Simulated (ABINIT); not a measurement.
# TiH (P4_2/mmc) in ABINIT: single point with PW91

Aim: the single point of TiH with PW91.

Program: ABINIT 10.8.3 (patched build). These are calculated values, not measurements. Logs are shortened: lines on timing, memory, paths and dates and some standing lists are left out, and cuts for length are marked. The log counts tension as positive stress, the text compression.

**1. The structure**

Symmetry: P4_2/mmc, No. 131, tetragonal system. The conventional cell has a = 2.947 Å, b = 2.947 Å, c = 4.568 Å, α = 90.00°, β = 90.00°, γ = 90.00°. Around Ti (site symmetry mmm) lie 4 H at 1.86 Å. Around H (site symmetry -4m2) lie 4 Ti at 1.86 Å.

The cell comes from a database or a generator and needn't be the stable form of this composition.

**2. Single point, PW91**

The input, run.abi:

```
# Pseudopotentials
pp_dirpath "./"
pseudos "Ti.upf, H.upf"

# Structure
acell 3*1.0 Angstrom
rprim
     2.9474928546     0.0000000000     0.0000000000
     0.0000000000     2.9474928546     0.0000000000
     0.0000000000     0.0000000000     4.5681404800
ntypat 2
znucl 22 1
natom 4
typat 1 1 2 2
xred
     0.0000000000     0.5000000000     0.0000000000
     0.5000000000     0.0000000000     0.5000000000
     0.0000000000     0.0000000000     0.7500000000
     0.0000000000     0.0000000000     0.2500000000

# Plane-wave basis
ecut 35.0

# k points
kptopt 1
ngkpt 7 7 4
nshiftk 1
shiftk 0.0 0.0 0.0

# Exchange and correlation
ixc -109134

# Bands and occupations
nband 17
occopt 3
tsmear 0.00183747

# SCF cycle
nstep 100
tolvrs 1.0e-10

# Output
iomode 3
prtwf 0
prtden 0
prteig 0
prtebands 0
enunit 2
prtvol 2
```

Potentials or basis: unnamed-code NC PBE.

On the command line:

```sh
$ abinit run.abi > log 2>&1
```

run.abo:

```text
[... set-up lines left out ...]
 ETOT  1  -120.06506640168    -1.201E+02 1.333E-01 2.292E+02
 ETOT  2  -120.15802588998    -9.296E-02 2.296E-02 2.063E+02
 ETOT  3  -120.24378562708    -8.576E-02 5.725E-03 4.382E-01
 ETOT  4  -120.24453153118    -7.459E-04 2.650E-03 1.052E-01
 ETOT  5  -120.24466550673    -1.340E-04 2.685E-03 9.912E-02
 ETOT  6  -120.24474506660    -7.956E-05 1.252E-03 1.561E-04
 ETOT  7  -120.24475484350    -9.777E-06 1.380E-03 3.343E-03
 ETOT  8  -120.24476019058    -5.347E-06 1.034E-03 4.071E-05
 ETOT  9  -120.24476139690    -1.206E-06 9.168E-04 1.418E-04
 ETOT 10  -120.24476190071    -5.038E-07 9.848E-04 1.529E-05
[... 10 lines left out ...]
 ETOT 21  -120.24476215475    -1.499E-11 1.150E-04 1.800E-08
 ETOT 22  -120.24476215476    -8.995E-12 1.337E-04 9.223E-09
 ETOT 23  -120.24476215476    -3.340E-12 9.042E-05 7.092E-09
 ETOT 24  -120.24476215476    -2.018E-12 1.279E-04 7.553E-09
 ETOT 25  -120.24476215476     2.274E-12 8.568E-05 7.050E-09
 ETOT 26  -120.24476215476    -1.705E-13 1.200E-04 7.306E-09
 ETOT 27  -120.24476215476     6.963E-13 7.964E-05 8.068E-09
 ETOT 28  -120.24476215476     6.537E-13 1.105E-04 4.265E-09
 ETOT 29  -120.24476215477    -4.732E-12 7.271E-05 3.993E-10
 ETOT 30  -120.24476215476     1.720E-12 9.999E-05 2.961E-12

 At SCF step   30       vres2   =  2.96E-12 < tolvrs=  1.00E-10 =>converged.

 Cartesian components of stress tensor (hartree/bohr^3)
  sigma(1 1)=  5.60776948E-05  sigma(3 2)=  0.00000000E+00
  sigma(2 2)=  5.60776948E-05  sigma(3 1)=  0.00000000E+00
  sigma(3 3)=  2.04348678E-05  sigma(2 1)=  0.00000000E+00

--- !ResultsGS
iteration_state: {dtset: 1, }
comment   : Summary of ground state results
lattice_vectors:
- [  5.5699543,   0.0000000,   0.0000000, ]
- [  0.0000000,   5.5699543,   0.0000000, ]
- [  0.0000000,   0.0000000,   8.6325344, ]
lattice_lengths: [   5.56995,    5.56995,    8.63253, ]
lattice_angles: [ 90.000,  90.000,  90.000, ] # degrees, (23, 13, 12)
lattice_volume:   2.6781912E+02
convergence: {deltae:  1.720E-12, res2:  2.961E-12, residm:  9.999E-05, diffor: null, }
etotal    :  -1.20244762E+02
entropy   :   0.00000000E+00
fermie    :   3.38973952E-01
cartesian_stress_tensor: # hartree/bohr^3
- [  5.60776948E-05,   0.00000000E+00,   0.00000000E+00, ]
- [  0.00000000E+00,   5.60776948E-05,   0.00000000E+00, ]
- [  0.00000000E+00,   0.00000000E+00,   2.04348678E-05, ]
pressure_GPa:  -1.3003E+00
xred      :
- [  0.0000E+00,   5.0000E-01,   0.0000E+00, Ti]
- [  5.0000E-01,   0.0000E+00,   5.0000E-01, Ti]
- [  0.0000E+00,   0.0000E+00,   7.5000E-01,  H]
- [  0.0000E+00,   0.0000E+00,   2.5000E-01,  H]
cartesian_forces: # hartree/bohr
- [ -0.00000000E+00,  -0.00000000E+00,  -0.00000000E+00, ]
- [ -0.00000000E+00,  -0.00000000E+00,  -0.00000000E+00, ]
- [ -0.00000000E+00,  -0.00000000E+00,  -0.00000000E+00, ]
[... 412 lines left out ...]
 kpt#   1, nband= 17, wtk=  0.00510, kpt=  0.0000  0.0000  0.0000 (reduced coord)
 -47.69245  -47.60929  -24.15480  -23.82584  -23.82584  -23.71314  -23.67961  -23.67961
   0.08546    5.33278    6.57793    6.85425    9.26857    9.84484    9.84484   10.82252
  11.62385
 kpt#   2, nband= 17, wtk=  0.02041, kpt=  0.1429  0.0000  0.0000 (reduced coord)
 -47.68155  -47.60649  -24.12509  -23.88926  -23.81600  -23.74577  -23.72674  -23.67921
   0.42805    5.03020    6.88291    7.03658    9.44054    9.62567    9.97677   10.92147
  11.41251
 kpt#   3, nband= 17, wtk=  0.02041, kpt=  0.2857  0.0000  0.0000 (reduced coord)
 -47.65468  -47.60252  -24.04608  -24.03182  -23.89015  -23.79240  -23.76945  -23.67977
   1.30632    4.44878    7.27774    7.66999    9.03703    9.60293   10.33924   10.97145
  11.25075
 kpt#   4, nband= 17, wtk=  0.02041, kpt=  0.4286  0.0000  0.0000 (reduced coord)
 -47.62574  -47.60653  -24.14610  -24.00195  -23.94365  -23.84262  -23.77103  -23.68256
   2.20161    4.04748    7.18094    8.49131    8.58667    9.30567   10.64420   10.81003
  10.81843
 kpt#   5, nband= 17, wtk=  0.02041, kpt=  0.1429  0.1429  0.0000 (reduced coord)
[... 88 lines left out ...]
 -47.61126  -47.60755  -24.21673  -24.08353  -23.84060  -23.81480  -23.78436  -23.73841
   2.30255    4.19681    7.25994    8.70764    9.21648    9.45367    9.84988   10.03145
  11.93340
 kpt#  28, nband= 17, wtk=  0.02041, kpt=  0.2857  0.2857  0.5000 (reduced coord)
 -47.60658  -47.60658  -24.05833  -24.05833  -23.91657  -23.91657  -23.78494  -23.78494
   3.15567    3.15567    8.25046    8.25046    8.83936    8.83936   10.59126   10.59134
  11.09307
 kpt#  29, nband= 17, wtk=  0.04082, kpt=  0.4286  0.2857  0.5000 (reduced coord)
 -47.59521  -47.59355  -24.16324  -24.03686  -23.98580  -23.87752  -23.81564  -23.80682
   3.05070    3.94223    8.01008    8.04434    8.29960    9.33008   10.38541   10.58535
  11.80673
 kpt#  30, nband= 17, wtk=  0.02041, kpt=  0.4286  0.4286  0.5000 (reduced coord)
 -47.58223  -47.58223  -24.11329  -24.11329  -23.97277  -23.97277  -23.83810  -23.83810
   3.73724    3.73724    7.64405    7.64405    8.86010    8.86010   10.77806   10.77806
  12.22499
 Total charge density [el/Bohr^3]
)     Maximum=    1.3799E+00  at reduced coord.    0.9333    0.5000    0.9375
)Next maximum=    1.3799E+00  at reduced coord.    0.0667    0.5000    0.9375
)     Minimum=    1.8177E-02  at reduced coord.    0.5000    0.0000    0.0000
)Next minimum=    1.8177E-02  at reduced coord.    0.0000    0.5000    0.5000
   Integrated=    2.6000E+01

--- !EnergyTerms
iteration_state     : {dtset: 1, }
comment             : Components of total free energy in Hartree
kinetic             :  4.88940968078925E+01
hartree             :  2.56394637748679E+01
xc                  : -1.83422167312024E+01
Ewald energy        : -8.42134591884948E+01
psp_core            :  2.67158055001979E+00
local_psp           : -9.53509034224820E+01
non_local_psp       :  4.57479459795921E-01
internal            : -1.20243958749603E+02
'-kT*entropy'       : -8.03405160889616E-04
total_energy        : -1.20244762154764E+02
total_energy_eV     : -3.27202666704940E+03
band_energy         : -1.53094643575391E+01
...

 Cartesian components of stress tensor (hartree/bohr^3)
  sigma(1 1)=  5.60776948E-05  sigma(3 2)=  0.00000000E+00
  sigma(2 2)=  5.60776948E-05  sigma(3 1)=  0.00000000E+00
  sigma(3 3)=  2.04348678E-05  sigma(2 1)=  0.00000000E+00

-Cartesian components of stress tensor (GPa)         [Pressure= -1.3003E+00 GPa]
- sigma(1 1)=  1.64986274E+00  sigma(3 2)=  0.00000000E+00
- sigma(2 2)=  1.64986274E+00  sigma(3 1)=  0.00000000E+00
- sigma(3 3)=  6.01214568E-01  sigma(2 1)=  0.00000000E+00

== END DATASET(S) ==============================================================
================================================================================

 -outvars: echo values of variables after computation  --------
            acell      1.8897261259E+00  1.8897261259E+00  1.8897261259E+00 Bohr
           etotal     -1.2024476215E+02
            fcart     -0.0000000000E+00 -0.0000000000E+00 -0.0000000000E+00
                      -0.0000000000E+00 -0.0000000000E+00 -0.0000000000E+00
                      -0.0000000000E+00 -0.0000000000E+00 -0.0000000000E+00
                      -0.0000000000E+00 -0.0000000000E+00 -0.0000000000E+00
            rprim      2.9474928546E+00  0.0000000000E+00  0.0000000000E+00
                       0.0000000000E+00  2.9474928546E+00  0.0000000000E+00
                       0.0000000000E+00  0.0000000000E+00  4.5681404800E+00
           strten      5.6077694834E-05  5.6077694834E-05  2.0434867808E-05
                       0.0000000000E+00  0.0000000000E+00  0.0000000000E+00
           xangst      0.0000000000E+00  1.4737464273E+00  0.0000000000E+00
                       1.4737464273E+00  0.0000000000E+00  2.2840702400E+00
                       0.0000000000E+00  0.0000000000E+00  3.4261053600E+00
                       0.0000000000E+00  0.0000000000E+00  1.1420351200E+00
             xred      0.0000000000E+00  5.0000000000E-01  0.0000000000E+00
                       5.0000000000E-01  0.0000000000E+00  5.0000000000E-01
                       0.0000000000E+00  0.0000000000E+00  7.5000000000E-01
                       0.0000000000E+00  0.0000000000E+00  2.5000000000E-01
 Calculation completed.
```

It took 75 s on 1 thread of Arm Neoverse V2, shared host; peak memory 0.08 GiB.

Results:

| Property | Result |
| --- | --- |
| Free energy | -3272.0267 eV |
| Band gap on the k mesh | none (metal or under the smearing width) |
| Valence electrons inside the program's atomic spheres | Ti 9.52; H 1.86 |

Levels at points of the mesh, in eV from the Fermi level:
| k point | band 10 | band 11 | band 12 | band 13 | band 14 | band 15 | band 16 | band 17 |
| --- | --- | --- | --- | --- | --- | --- | --- | --- |
| (0.00, 0.00, 0.00) | -3.89 | -2.65 | -2.37 | 0.04 | 0.62 | 0.62 | 1.60 | 2.40 |
| (0.00, 0.00, 0.50) | -7.30 | -1.31 | -1.31 | 0.08 | 0.08 | 1.42 | 1.42 | 1.82 |

Caveat: the cutoff is too short for stress, so the log's stress isn't used; this build's PW91 may differ from other programs'; the potentials were made for another functional, which shifts forces and pressure.
